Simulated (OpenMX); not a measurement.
SnSb (Stistaite): equation of state with PBE

The system is SnSb (Stistaite).

```
Sb Sn
1.0
     2.15341    1.24327    3.57375
    -2.15341    1.24327    3.57375
     0.00000   -2.48655    3.57375
Sb Sn
1 1
Direct
  0.50000 0.50000 0.50000
  0.00000 0.00000 0.00000
```

```yaml
Program: OpenMX 3.8.5
Task: equation of state
Functional: PBE
Potentials_or_basis: OpenMX 2013 PBE set, Sb7.0-s3p2d1, Sn7.0-s3p2d1, fixed grid of 48 × 48 × 48 points
k_mesh: 9 × 9 × 9
Occupations: fermi-dirac, width 0.05 eV
Spin: no spin polarisation
```

The equilibrium volume is 30.79 Å³/atom (rough: see the caveat) and the bulk modulus at fixed shape and positions is 51 GPa (rough).

Energy against volume, from the lowest point:
| volume (Å³/atom) | energy (meV/atom) |
| --- | --- |
| 26.982 | 92.67 |
| 27.556 | 64.29 |
| 28.130 | 41.79 |
| 28.704 | 24.44 |
| 29.278 | 12.11 |
| 29.852 | 4.15 |
| 30.426 | 0.00 |

Caveat: the basis has few d functions beyond the semicore shells, which can make volumes several per cent too large; the minimum lies near or beyond the end of the volumes run; volumes in these bases differ from converged ones by about 1 %, for some elements by several; the cell was scaled at fixed shape and fractional positions, which overstates the stiffness of a crystal with free parameters, most of all of layers and chains; the basis of atomic orbitals isn't converged, which shifts pressures, moduli and gaps. The run has no spin-orbit coupling, so splittings on Sb are missing.
